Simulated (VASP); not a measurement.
# Find the fault: SiO₂, electron localisation function

SiO₂, P3_121 (no. 152), 9 atoms in the cell. PBE, electron localisation function; PAW potentials Si, O (PBE set).

VASP stops with «ELF: KPAR>1 not implemented, sorry».

The input:

INCAR:
```
SYSTEM = SiO2
PREC     = Accurate       ! precision mode
ENCUT    = 500            ! plane-wave cutoff, eV
EDIFF    = 1E-6           ! SCF threshold, eV
ISMEAR   = 0              ! smearing method
SIGMA    = 0.02           ! smearing width, eV
LASPH    = .TRUE.         ! aspherical terms in the spheres
LREAL    = .FALSE.        ! projectors in reciprocal space
ALGO     = Normal         ! electronic algorithm
NELM     = 120            ! most SCF steps
LWAVE    = .FALSE.        ! write WAVECAR
LCHARG   = .FALSE.        ! write CHGCAR
NBANDS   = 34             ! bands
GGA      = PE             ! functional
LELF     = .TRUE.         ! ELF
NPAR     = 1            
KPAR     = 2             
```

KPOINTS:
```
Automatic mesh
0
Gamma
  5 5 4
  0 0 0
```

POSCAR:
```
SiO2
1.0
    4.9149661767      0.0000000000      0.0000000000
   -2.4574830884      4.2564855678      0.0000000000
    0.0000000000      0.0000000000      5.4313011400
Si O
3 6
Direct
    0.4689114100      0.0000000000      0.3333333333
    0.0000000000      0.4689114100      0.6666666667
    0.5310885900      0.5310885900      0.0000000000
    0.8558288200      0.5866057100      0.8817756867
    0.7307768900      0.1441711800      0.5484423533
    0.4133942900      0.2692231100      0.2151090200
    0.1441711800      0.7307768900      0.4515576467
    0.5866057100      0.8558288200      0.1182243133
    0.2692231100      0.4133942900      0.7848909800
```

Commands:
```
cat potpaw_PBE.64/Si/POTCAR potpaw_PBE.64/O/POTCAR > POTCAR
mpirun -np 4 vasp_std > vasp.out
```

## Answer

Cause: ELF asked with k-point parallelism.

Changes that mend it:
```
- KPAR = 2
```

Run times: 3 timed runs behind this (inputs of 9 atoms; 1 unconverged or failed) lasted 11 s to 2.9 min of wall time each, on 4 MPI ranks of Intel Xeon 6975P-C (Granite Rapids). For example: PBE relaxation, 2.9 min. The hosts were shared, so the times are rough.
